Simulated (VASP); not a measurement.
# MgZnO2 (R-3m) in VASP: equation of state, part 2 of 2

VASP 6.6.1. Earlier steps stand in the parts before.

## (4) Equation of state, PBE, 9.72 Å³/atom (volume scaled by 0.98)

Contents of INCAR:

```
ALGO     = Normal         # electronic algorithm
EDIFF    = 1E-7           # SCF threshold, eV
ENCUT    = 520            # plane-wave cutoff, eV
GGA      = PE             # functional
ISIF     = 2              # what is computed and relaxed
ISMEAR   = -1             # smearing method
LASPH    = True           # aspherical terms in the spheres
LCHARG   = False          # write CHGCAR
LREAL    = False          # projectors in reciprocal space
LWAVE    = False          # write WAVECAR
NBANDS   = 21             # bands
NELM     = 100            # most SCF steps
PREC     = Accurate       # precision mode
SIGMA    = 0.05           # smearing width, eV
```

Contents of KPOINTS:

```
k-points
0
Gamma
  10 10 10
```

Contents of POSCAR:

```
MgZnO2
1.0
    1.5116001684      0.8727227641      4.9132712976
   -1.5116001684      0.8727227641      4.9132712976
    0.0000000000     -1.7454455283      4.9132712976
Zn Mg O
1 1 2
Direct
    0.5000000000      0.5000000000      0.5000000000
    0.0000000000      0.0000000000      0.0000000000
    0.7470870000      0.7470870000      0.7470870000
    0.2529130000      0.2529130000      0.2529130000
```

Launch:

```
> cat potpaw_PBE.64/Zn/POTCAR potpaw_PBE.64/Mg/POTCAR potpaw_PBE.64/O/POTCAR > POTCAR
> mpirun -np 1 vasp_std > vasp.out
```

Run time: 6.3 min. Hardware: 1 thread of AMD EPYC 7R43 (Zen 3), shared host; peak memory 0.26 GiB.

It converged, with:

| Item | Value |
| --- | --- |
| Free energy | -20.5511 eV |
| Pressure | 2.8 GPa |
| Largest force | 0.005 eV/Å |
| Band gap on the k mesh | 2.50 eV, indirect (least direct gap 2.83 eV) |

## (5) Equation of state, PBE, 10.12 Å³/atom (volume scaled by 1.02)

Contents of INCAR:

```
  PREC = Accurate
  ENCUT = 520
  EDIFF = 1E-7
  ISMEAR = -1
  SIGMA = 0.05
  LREAL = F
  LASPH = T
  NELM = 80
  ALGO = Normal
  ISIF = 2
  LWAVE = F
  LCHARG = F
  GGA = PE
  NBANDS = 21
```

Contents of KPOINTS:

```
regular mesh
0
Gamma
  10 10 10
```

Contents of POSCAR:

```
MgZnO2
1.0
    1.5318925250      0.8844385616      4.9792291184
   -1.5318925250      0.8844385616      4.9792291184
    0.0000000000     -1.7688771233      4.9792291184
Zn Mg O
1 1 2
Direct
    0.5000000000      0.5000000000      0.5000000000
    0.0000000000      0.0000000000      0.0000000000
    0.7470870000      0.7470870000      0.7470870000
    0.2529130000      0.2529130000      0.2529130000
```

Potentials or basis: VASP PAW PBE potentials, release 64 (Zn, Mg, O).

Launch:

```
> cat potpaw_PBE.64/Zn/POTCAR potpaw_PBE.64/Mg/POTCAR potpaw_PBE.64/O/POTCAR > POTCAR
> mpirun -np 1 vasp_std > vasp.out
```

OUTCAR:

```text
PREC = Accurate
   ENCUT = 520
   EDIFF = 1E-7
   ISMEAR = -1
   LREAL = F
   LASPH = T
   NELM = 80
   ISIF = 2
   GGA = PE

 Found    116 irreducible k-points:

 Following reciprocal coordinates:
            Coordinates               Weight
  0.000000  0.000000  0.000000      1.000000
  0.100000 -0.000000  0.000000      6.000000
  0.200000 -0.000000  0.000000      6.000000
  0.300000 -0.000000 -0.000000      6.000000
  0.400000  0.000000  0.000000      6.000000
  0.500000  0.000000 -0.000000      3.000000
   k-points           NKPTS =    116   k-points in BZ     NKDIM =    116   number of bands    NBANDS=     21
   number of dos      NEDOS =    301   number of ions     NIONS =      4
   total plane-waves  NPLWV =  64000
   dimension x,y,z NGX =    40 NGY =   40 NGZ =   40
   dimension x,y,z NGXF=    80 NGYF=   80 NGZF=   80
   ions per type =               1   1   2
   NGX,Y,Z   is equivalent  to a cutoff of  12.58, 12.58, 12.58 a.u.
   NGXF,Y,Z  is equivalent  to a cutoff of  25.17, 25.17, 25.17 a.u.
 SYSTEM =  unknown system
   PREC   = accura    normal or accurate (medium, high low for compatibility)
   ISTART =      0    job   : 0-new  1-cont  2-samecut
[... 49 lines left out ...]
  ext. energy  EPLUGINS =         0.00000000
  ---------------------------------------------------
  free energy    TOTEN  =       -20.54847327 eV

  energy without entropy =      -20.54847327  energy(sigma->0) =      -20.54847327

 E-fermi :   3.5649     XC(G=0): -11.4108

 val. band max:        2.4594053226   @ k =   0.5000   0.5000   0.5000
 cond. band min:       4.7087999785   @ k =   0.0000   0.0000   0.0000
 fundamental gap:      2.2493946559
 Fermi energy:         3.5649286880

 k-point     1 :       0.0000    0.0000    0.0000
  band No.  band energies     occupation
      1     -15.0770      2.00000
      2     -13.8806      2.00000
      3      -3.4517      2.00000
      4      -2.2820      2.00000
      5      -2.2820      2.00000
      6      -1.7325      2.00000
[... 133 lines left out ...]
     20      16.5140      0.00000
     21      18.7898      0.00000

 [... further k-points ...]
[... 5 lines left out ...]
  --------------------------------------------------------------------------------------
  -------------------------------------------------------------------------------------
  Total       -0.8634738     -0.8634738     -0.9200387      0.0000000      0.0000000      0.0000000
  in kB      -34.1782964    -34.1782964    -36.4172676      0.0000000      0.0000000      0.0000000
  external PRESSURE =     -34.9246201 kB  Pullay stress =       0.0000000 kB

 VOLUME and BASIS-vectors are now :
 -----------------------------------------------------------------------------
  energy-cutoff  :      520.00
  volume of cell :       40.48
      direct lattice vectors                 reciprocal lattice vectors
     1.531892525  0.884438562  4.979229118     0.326393655  0.188443464  0.066944767
    -1.531892525  0.884438562  4.979229118    -0.326393655  0.188443464  0.066944767
     0.000000000 -1.768877123  4.979229118     0.000000000 -0.376886929  0.066944767

 POSITION                                       TOTAL-FORCE (eV/Angst)
 -----------------------------------------------------------------------------------
      0.00000     -0.00000      7.46884         0.000000      0.000000     -0.000000
      0.00000      0.00000      0.00000        -0.000000      0.000000     -0.000000
      0.00000     -0.00000     11.15975        -0.000000     -0.000000      0.028387
      0.00000     -0.00000      3.77794        -0.000000      0.000000     -0.028387
 -----------------------------------------------------------------------------------
    total drift:                               -0.000000      0.000000     -0.000000

  FREE ENERGIE OF THE ION-ELECTRON SYSTEM (eV)
  ---------------------------------------------------
  free  energy   TOTEN  =       -20.5484732722 eV

  energy  without entropy=      -20.5484732722  energy(sigma->0) =      -20.54847327
```

OSZICAR:

```text
N       E                     dE             d eps       ncg     rms          rms(c)
DAV:   1     0.184472786180E+03    0.18447E+03   -0.13309E+04  5045   0.154E+03
DAV:   2    -0.645784576420E+01   -0.19093E+03   -0.17827E+03  5166   0.348E+02
DAV:   3    -0.236358581100E+02   -0.17178E+02   -0.17013E+02  5827   0.104E+02
DAV:   4    -0.238775316592E+02   -0.24167E+00   -0.24150E+00  5252   0.123E+01
DAV:   5    -0.238789803548E+02   -0.14487E-02   -0.14487E-02  5716   0.103E+00    0.113E+01
DAV:   6    -0.204620114325E+02    0.34170E+01   -0.74126E+00  6901   0.639E+01    0.630E+00
DAV:   7    -0.205814253560E+02   -0.11941E+00   -0.20804E+00  5147   0.138E+01    0.385E+00
DAV:   8    -0.205727135588E+02    0.87118E-02   -0.35131E-01  6040   0.551E+00    0.106E+00
DAV:   9    -0.205478586344E+02    0.24855E-01   -0.74702E-02  6441   0.493E+00    0.156E-01
DAV:  10    -0.205485442565E+02   -0.68562E-03   -0.13642E-02  5155   0.998E-01    0.111E-01
DAV:  11    -0.205484686046E+02    0.75652E-04   -0.48669E-04  5370   0.323E-01    0.478E-02
DAV:  12    -0.205484727777E+02   -0.41731E-05   -0.16855E-04  6262   0.202E-01    0.180E-02
DAV:  13    -0.205484730723E+02   -0.29456E-06   -0.21276E-05  6178   0.762E-02    0.209E-03
DAV:  14    -0.205484732177E+02   -0.14544E-06   -0.17926E-06  5397   0.106E-02    0.124E-03
DAV:  15    -0.205484732722E+02   -0.54468E-07   -0.16648E-07  4247   0.879E-03
   1 F= -.20548473E+02 E0= -.20548473E+02  d E =-.157119E-10
```

stdout:

```text
POSCAR found type information on POSCAR ZnMgO
 POSCAR found :  3 types and       4 ions
 scaLAPACK will be used
 LDA part: xc-table for (Slater+PW92), standard interpolation
 POSCAR, INCAR and KPOINTS ok, starting setup
 FFT: planning ... GRIDC
 FFT: planning ... GRID_SOFT
 FFT: planning ... GRID
 WAVECAR not read
 entering main loop
```

It took 5.7 min on 1 thread of AMD EPYC 7R43 (Zen 3), shared host; peak memory 0.26 GiB.

Results:

```
Free energy            : -20.5485 eV
Pressure               : -3.5 GPa
Largest force          : 0.028 eV/Å
Band gap on the k mesh : 2.25 eV, indirect (least direct gap 2.56 eV)
```

## (6) Equation of state, PBE, 10.32 Å³/atom (volume scaled by 1.04)

Contents of INCAR:

```
ALGO = Normal
EDIFF = 1E-7
ENCUT = 520
GGA = PE
ISIF = 2
ISMEAR = -1
LASPH = True
LCHARG = False
LREAL = False
LWAVE = False
NBANDS = 21
NELM = 60
PREC = Accurate
SIGMA = 0.05
```

Contents of KPOINTS:

```
k-points
0
Gamma
  10 10 10
```

Contents of POSCAR:

```
MgZnO2
1.0
    1.5418401578      0.8901818301      5.0115626810
   -1.5418401578      0.8901818301      5.0115626810
    0.0000000000     -1.7803636603      5.0115626810
Zn Mg O
1 1 2
Direct
    0.5000000000      0.5000000000      0.5000000000
    0.0000000000      0.0000000000      0.0000000000
    0.7470870000      0.7470870000      0.7470870000
    0.2529130000      0.2529130000      0.2529130000
```

Potentials or basis: VASP PAW PBE potentials, release 64 (Zn, Mg, O).

Launch:

```
> cat potpaw_PBE.64/Zn/POTCAR potpaw_PBE.64/Mg/POTCAR potpaw_PBE.64/O/POTCAR > POTCAR
> mpirun -np 1 vasp_std > vasp.out
```

It took 5.4 min on 1 thread of AMD EPYC 7R43 (Zen 3), shared host; peak memory 0.26 GiB.

Results (log left out):

| Item | Value |
| --- | --- |
| Free energy | -20.5254 eV |
| Pressure | -6.2 GPa |
| Largest force | 0.041 eV/Å |
| Band gap on the k mesh | 2.13 eV, indirect (least direct gap 2.43 eV) |

## (7) Equation of state, PBE, 10.52 Å³/atom (volume scaled by 1.06)

Contents of INCAR:

```
  ALGO = Normal
  EDIFF = 1E-7
  ENCUT = 520
  GGA = PE
  ISIF = 2
  ISMEAR = -1
  LASPH = True
  LCHARG = False
  LREAL = False
  LWAVE = False
  NBANDS = 21
  NELM = 60
  PREC = Accurate
  SIGMA = 0.05
```

KPOINTS is that of step 6.

Contents of POSCAR:

```
MgZnO2
1.0
    1.5516610605      0.8958519309      5.0434843231
   -1.5516610605      0.8958519309      5.0434843231
    0.0000000000     -1.7917038619      5.0434843231
Zn Mg O
1 1 2
Direct
    0.5000000000      0.5000000000      0.5000000000
    0.0000000000      0.0000000000      0.0000000000
    0.7470870000      0.7470870000      0.7470870000
    0.2529130000      0.2529130000      0.2529130000
```

Launch:

```
> cat potpaw_PBE.64/Zn/POTCAR potpaw_PBE.64/Mg/POTCAR potpaw_PBE.64/O/POTCAR > POTCAR
> mpirun -np 1 vasp_std > vasp.out
```

It took 6.8 min on 1 thread of AMD EPYC 7R43 (Zen 3), shared host; peak memory 0.27 GiB.

Results (log left out):

```yaml
Free_energy: -20.4897 eV
Pressure: -8.6 GPa
Largest_force: 0.052 eV/Å
Band_gap_on_the_k_mesh: 2.02 eV, indirect (least direct gap 2.31 eV)
```

## (8) Equation of state, PBE

This step only gathers the single runs of the series.

Results:

```
Equilibrium volume                        : 9.90 Å³/atom
Bulk modulus at fixed shape and positions : 158 GPa
Pressure derivative of the bulk modulus   : 4.4
```

Energy against volume, from the lowest point:
```tsv
volume (Å³/atom)	energy (meV/atom)
9.326	18.33
9.524	7.56
9.722	1.62
9.921	0.00
10.119	2.28
10.318	8.05
10.516	16.97
```

Caveat: the cell was scaled at fixed shape and fractional positions, which overstates the stiffness of a crystal with free parameters, most of all of layers and chains.
